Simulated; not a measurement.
An input and the part of its output that reports the observables at the nuclei.

The start is a structure deposited in the COD.

```yaml
crystal:
  lattice:
    - [6.346, -3.746, 0.0]
    - [6.346, 3.746, 0.0]
    - [-4.2206539282, 0.0, 11.9187590134]
  atoms:
    - { symbol: In, position: [0.1676, 0.294, 0.2625] }
    - { symbol: In, position: [0.294, 0.1676, 0.7625] }
    - { symbol: In, position: [0.3194, 0.5034, 0.0641] }
    - { symbol: In, position: [0.5034, 0.3194, 0.5641] }
    - { symbol: Ag, position: [0.3883, 0.7989, 0.4167] }
    - { symbol: Ag, position: [0.7989, 0.3883, 0.9167] }
    - { symbol: Ag, position: [0.8019, 0.9799, 0.257] }
    - { symbol: Ag, position: [0.9799, 0.8019, 0.757] }
    - { symbol: Ge, position: [0.3989, 0.9279, 0.0053] }
    - { symbol: Ge, position: [0.9279, 0.3989, 0.5053] }
    - { symbol: Se, position: [0.0761, 0.0939, 0.0628] }
    - { symbol: Se, position: [0.0939, 0.0761, 0.5628] }
    - { symbol: Se, position: [0.8214, 0.3536, 0.3123] }
    - { symbol: Se, position: [0.3536, 0.8214, 0.8123] }
    - { symbol: Se, position: [0.0534, 0.5134, 0.877] }
    - { symbol: Se, position: [0.5134, 0.0534, 0.377] }
    - { symbol: Se, position: [0.6027, 0.6299, 0.0898] }
    - { symbol: Se, position: [0.6299, 0.6027, 0.5898] }
    - { symbol: Se, position: [0.1639, 0.6361, 0.2464] }
    - { symbol: Se, position: [0.6361, 0.1639, 0.7464] }
    - { symbol: Se, position: [0.6021, 0.1091, 0.051] }
    - { symbol: Se, position: [0.1091, 0.6021, 0.551] }
kpoints:
  mp_grid: { grid: [5, 5, 3] }
scf:
  occupations: { method: fermi_dirac, width: 0.02 }
hamiltonian:
  xc: pbe
  pseudopotentials: { kind: paw }
output:
  forces: true
  stress: true
  populations: true
  efg:
    quadrupole_moments_barn: { In: 0.772, Ge: -0.196 }
    contact_densities: true
  write_density: true
  write_potential: true
  elf: true
  volumetric_format: npy
relax:
  f_tol: 0.02
  max_steps: 60
```

```sh
dft run input.yaml --threads 4 --pin off --max-ram 8192MiB --backend cpu --events-out ev --progress --plain --runs-dir out
```

The run relaxes the ions first, and the block belongs to the relaxed positions.

Of the output, the block on the nuclei alone is shown; the set-up, the SCF iterations, energies, forces and stress are cut. One atom of each set with nearly equal values is shown.

```
--- PAW observables at the nuclei: V_zz in 10²¹ V/m², potentials from the cell's mean, atoms counted from 1 ---
  atom   1  In V_zz =    +4.804325   η = 0.7185   by run symmetry: allowed   C_q = +89.6817 MHz
            electrostatic potential = -7936.281044 V   contact ρ = 1133003.322586 e/Å³
  atom   3  In V_zz =    +6.526945   η = 0.2468   by run symmetry: allowed   C_q = +121.8377 MHz
            electrostatic potential = -7936.281343 V   contact ρ = 1133004.680956 e/Å³
  atom   5  Ag V_zz =    +2.417534   η = 0.8222   by run symmetry: allowed
            electrostatic potential = -7474.979500 V   contact ρ = 948379.728206 e/Å³
  atom   7  Ag V_zz =    -3.885138   η = 0.6490   by run symmetry: allowed
            electrostatic potential = -7474.968888 V   contact ρ = 948378.580443 e/Å³
  atom   9  Ge V_zz =    -1.159887   η = 0.8082   by run symmetry: allowed   C_q = +5.4970 MHz
            electrostatic potential = -4320.578917 V   contact ρ = 210248.392398 e/Å³
  atom  11  Se V_zz =   -24.876029   η = 0.8269   by run symmetry: allowed
            electrostatic potential = -4710.394765 V   contact ρ = 262888.688126 e/Å³
  atom  13  Se V_zz =   -25.235747   η = 0.6733   by run symmetry: allowed
            electrostatic potential = -4710.433273 V   contact ρ = 262888.616076 e/Å³
  atom  15  Se V_zz =   -13.426111   η = 0.7108   by run symmetry: allowed
            electrostatic potential = -4710.160045 V   contact ρ = 262884.909764 e/Å³
  atom  17  Se V_zz =   -22.185661   η = 0.7554   by run symmetry: allowed
            electrostatic potential = -4710.348557 V   contact ρ = 262889.526808 e/Å³
  atom  19  Se V_zz =   -19.648700   η = 0.0769   by run symmetry: allowed
            electrostatic potential = -4710.218464 V   contact ρ = 262882.110999 e/Å³
  atom  21  Se V_zz =   +24.019329   η = 0.9377   by run symmetry: allowed
            electrostatic potential = -4710.448880 V   contact ρ = 262888.629540 e/Å³
```

The relaxation (6 steps) took 10 min of wall time (40 min of CPU time) and 4.4 GiB at its peak, on 4 threads of AMD EPYC 7R43 64-Core Processor (Zen 3) (x86_64; 48 cores open to the job, memory cap 8.0 GiB, no GPU), a shared host with a load of 0.6 a core.

Without spin–orbit coupling (the program notes it for Ag and In) the gradients can shift by some per cent, and by up to a factor of two, as the program warns. With a gap of 0.4 eV on this mesh, the gradients can still move by some per cent as the k-mesh gets denser.
